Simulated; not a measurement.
# One input on several machines: r2SCAN, a 1×1×2 supercell of Cs3O (P6_3/mcm), with one vacancy

The runs below are of the program on an Arm Neoverse N1 node (56 of its 64 cores, memory capped at 64 GiB); a node with four NVIDIA GB300 Max-Q cards and 144 Grace (Neoverse V2) cores; a node with four NVIDIA GB200 cards and 144 Grace (Neoverse V2) cores; a node with eight NVIDIA H100 80GB cards and 96 AMD EPYC 7R13 cores; an Intel Xeon 6975P-C node (Granite Rapids, 96 cores, 192 hardware threads, 360 GiB), one at a time and with no other job on the machine; times are wall-clock times from launch to exit. Times and memory are rounded to two significant figures, and ratios are formed from the unrounded values. A row is a single run, so small differences between rows aren't established. System services beside the runs took up to 5 cores (rounded up). Runs with a thread on every core shared the cores with them. Precision is the program's default, which can work at lower precision in parts of a run. Card memory is the largest of readings taken every 0.4 s, so short peaks can be missed, and it isn't given for runs under about 3 s. It shows what a run took, which needn't be the least that it can run in: the program holds more work at once where threads and free memory allow.

Commands are shown without the flags for output files and display.

The PAW files were made with PBE. For this functional the program regenerates the frozen cores at set-up.

| Property | Result |
| --- | --- |
| atoms | 15 |
| valence electrons | 123 |
| cell volume | 1022 Å³ |
| cutoff (chosen by the program) | 500 eV |
| k mesh | 3×3×2 |
| k points solved | 8 |
| symmetry operations used (translations within a supercell counted) | 4 |
| plane waves at Γ | 25903 |
| dense FFT grid | 72×72×120 |
| bands at the start | 77 |
| spin | none |
| first density | atoms corrected by the program's trained network |

The input file:

```yaml
crystal:
  lattice:
    - [8.906708, 0.000000, 0.000000]
    - [-4.453354, 7.713436, 0.000000]
    - [0.000000, 0.000000, 14.876384]
  atoms:
    - { symbol: Cs, position: [0.000000, 0.245145, 0.125000] }
    - { symbol: Cs, position: [0.754855, 0.000000, 0.375000] }
    - { symbol: Cs, position: [0.245145, 0.245145, 0.375000] }
    # ... 11 more atoms, left out here ...
    - { symbol: O, position: [0.000000, 0.000000, 0.500000] }
kpoints:
  mp_grid: { grid: [3, 3, 2] }
hamiltonian:
  xc: r2scan
scf:
  occupations: { method: gaussian, width: 0.05 }
output: { forces: true, stress: true, eigenvalues: true }
```

```
           machine share                                                                           command  wall time  SCF clock  outside it  CPU time  SCF iterations  threads  the cards share  host memory (GiB)  fullest card (GiB)
               1 × GB200                                  dft run input.yaml --backend cuda --devices 1      2.1 s     0.98 s       1.2 s      15 s              12       72                                 2.2                    
               1 × GB300                                  dft run input.yaml --backend cuda --devices 1      3.5 s      2.3 s       1.2 s      18 s              12       72                                 2.2                  12
                1 × H100                                  dft run input.yaml --backend cuda --devices 1      3.5 s      1.5 s       2.0 s      16 s              12       48                                 1.8                  11
               2 × GB200                                  dft run input.yaml --backend cuda --devices 2      2.8 s     0.85 s       1.9 s      15 s              12     2×72         k points                2.7                    
               2 × GB300                                  dft run input.yaml --backend cuda --devices 2      3.4 s      1.5 s       1.8 s      17 s              12     2×72         k points                2.8                 7.8
               4 × GB300                                  dft run input.yaml --backend cuda --devices 4      5.4 s      1.4 s       4.0 s      18 s              12     4×36         k points                3.7                 5.7
 56 threads, Neoverse N1  taskset -c 8-63 dft run input.yaml --threads 56 --backend cpu --max-ram 64GiB       10 s      9.8 s      0.66 s   8.3 min              12       56                                 6.4                    
   96 threads, EPYC 7R13                                               dft run input.yaml --backend cpu      9.5 s      9.0 s      0.56 s    12 min              12       96                                 7.2                    
96 threads, Xeon 6975P-C                                               dft run input.yaml --backend cpu      3.4 s      3.0 s      0.37 s   3.6 min              12       96                                 7.2
```

The SCF clock is the program's own. It runs from the start of the first SCF loop to the final result and holds forces, stress, later SCFs and response steps. Outside it lie start-up, exit and the set-up ahead of the first loop, which depends on the cell and the method.

Threads written as a×b are a pools of b host workers, as the log lists them; the log's own count of threads can differ.

The machines don't compute alike at the default precision: the logs show emulated matrix products on GB200 and GB300, and some doubles held as pairs of floats on GB300.

The runs on cards also kept host threads busy (see the CPU time), so differences between cards can come from their hosts too.

Among these rows the slowest by wall time (56 threads, Neoverse N1) takes 4.9 times as long as the fastest (1 × GB200). Up to 75 % of a wall time lies outside the SCF clock (4 × GB300), so the wall times show the speed at the clocked work only in part. On the SCF clock alone the slowest (56 threads, Neoverse N1) takes 12 times as long as the fastest (2 × GB200). The fastest takes under 2 s, so this ratio is rough.

The gap on the SCF clock between 1 × GB300 and 1 × GB200 (2.3 s against 0.98 s) wasn't traced.

Problem. How long does the same input take on 4 × GB200 (dft run input.yaml --backend cuda --devices 4)?

Solution. 4.5 s, in 12 SCF iterations, 2.1 times the time on 1 × GB200; peak host memory 3.4 GiB, 5.8 GiB on the fullest card. Of the wall time 0.76 s is on the SCF clock and 3.7 s outside. On the SCF clock alone it is 0.76 s against 0.98 s. The cards share k points, with 4 pools of 36 host workers by the log's list (its own count of threads can differ).
